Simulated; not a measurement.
**GaAs with sulfur replacing As — gradients around a point defect**

Defect: sulfur replacing As, cell charge +1, 54 atoms; a supercell of GaAs (zinc blende type, F-43m) built from a structure deposited in the COD, with the ions relaxed around the defect (PBE).

```cif
data_Ga27As26S
_symmetry_space_group_name_H-M 'F-43m'
_symmetry_Int_Tables_number 216
_cell_length_a 16.9611
_cell_length_b 16.9611
_cell_length_c 16.9611
_cell_angle_alpha 90.000
_cell_angle_beta 90.000
_cell_angle_gamma 90.000
loop_
_atom_site_label
_atom_site_type_symbol
_atom_site_symmetry_multiplicity
_atom_site_Wyckoff_symbol
_atom_site_fract_x
_atom_site_fract_y
_atom_site_fract_z
Ga1 Ga 16 e 0.4156 0.0844 0.4156
Ga3 Ga 24 g 0.7500 0.0841 0.7500
Ga5 Ga 48 h 0.7509 0.9168 0.5832
Ga14 Ga 4 d 0.7500 0.7500 0.7500
Ga18 Ga 16 e 0.0832 0.5832 0.9168
S S 4 a 0.5000 0.0000 0.5000
As29 As 48 h 0.6665 0.9989 0.6665
As32 As 16 e 0.8332 0.8332 0.6668
As36 As 16 e 0.1665 0.6665 0.8335
As42 As 24 f 0.0000 0.6663 0.0000
```

One atom of each set is listed; the run and its k-mesh use a cell of 54 atoms with edges of 11.99, 11.99, 11.99 Å.

Computed with an electronic-structure code: DFT, PBE, plane waves and PAW (field gradients read without the response of the frozen cores, which leaves them typically 4 to 6 % off), scalar-relativistic, 420 eV cutoff, Γ-centred 3×3×3 k-points, Fermi–Dirac smearing 0.01 eV, cell charge +1.

Conventions: |V_zz| ≥ |V_yy| ≥ |V_xx|, η = (V_xx − V_yy)/V_zz, C_Q = eQV_zz/h.

Moments used: Q(33S) = -69.40 mb; Q(69Ga) = 171.0 mb; Q(75As) = 311.0 mb.

(1) What gradients do the nuclei at and around the defect feel?

Answers

(1) The run is not spin-polarised.

```json
{"site": "S", "atoms alike": "1", "distance (Å)": "0.00", "to the next image (Å)": "11.99", "V_zz (10²¹ V/m²)": "0.00", "η": "–", "C_Q (MHz)": "0"}
{"site": "Ga1", "atoms alike": "4", "distance (Å)": "2.48", "to the next image (Å)": "10.07", "V_zz (10²¹ V/m²)": "8.69", "η": "0.00", "C_Q (MHz)": "35.9"}
{"site": "As29", "atoms alike": "12", "distance (Å)": "3.99", "to the next image (Å)": "8.00", "V_zz (10²¹ V/m²)": "2.80", "η": "0.25", "C_Q (MHz)": "21.1"}
{"site": "Ga5", "atoms alike": "12", "distance (Å)": "4.70", "to the next image (Å)": "8.36", "V_zz (10²¹ V/m²)": "0.49", "η": "0.93", "C_Q (MHz)": "2.02"}
{"site": "As42", "atoms alike": "6", "distance (Å)": "5.66", "to the next image (Å)": "8.94", "V_zz (10²¹ V/m²)": "0.30", "η": "0.79", "C_Q (MHz)": "2.28"}
{"site": "Ga3", "atoms alike": "6", "distance (Å)": "6.16", "to the next image (Å)": "6.16", "V_zz (10²¹ V/m²)": "-1.02", "η": "0.82", "C_Q (MHz)": "-4.22"}
{"site": "As32", "atoms alike": "4", "distance (Å)": "6.92", "to the next image (Å)": "6.92", "V_zz (10²¹ V/m²)": "-0.24", "η": "0.00", "C_Q (MHz)": "-1.84"}
{"site": "As36", "atoms alike": "4", "distance (Å)": "6.92", "to the next image (Å)": "6.92", "V_zz (10²¹ V/m²)": "-0.43", "η": "0.00", "C_Q (MHz)": "-3.27"}
{"site": "Ga14", "atoms alike": "1", "distance (Å)": "7.34", "to the next image (Å)": "7.34", "V_zz (10²¹ V/m²)": "0.00", "η": "–", "C_Q (MHz)": "0"}
{"site": "Ga18", "atoms alike": "4", "distance (Å)": "7.35", "to the next image (Å)": "7.35", "V_zz (10²¹ V/m²)": "0.11", "η": "0.00", "C_Q (MHz)": "0.442"}
```

In the pure host every site is cubic and has no gradient, so all of these come from the defect and its images.

The impurity has 4 Ga at 2.48 Å.

The defect repeats with the cell of 54 atoms, so it feels its images. Ga3, As32, As36, Ga14 and Ga18 lie about as near to a second image as to the first, so V_zz and η there (zeros too) aren't those beside a lone defect. The relaxation keeps the site symmetry -43m of the start, so the impurity can't leave its site; a start off the site could end lower. A uniform background compensates the cell's charge. With a gap of 0.4 eV on this mesh, small gradients can still move by 0.1 × 10²¹ V/m² or more as the k-mesh gets denser. Where η is near 1 the sign of V_zz means little.

Run time: the run behind this (54 atoms in its input) took 77 s of wall time on 4 threads of AMD EPYC 9R45 (Zen 5), with a peak memory of 5.5 GiB. Launch command: `dft run input.yaml --threads 4 --pin off --max-ram 8192MiB --backend cpu --events-out ev --progress --plain --runs-dir out`. The machine was shared, and the program was a development build.
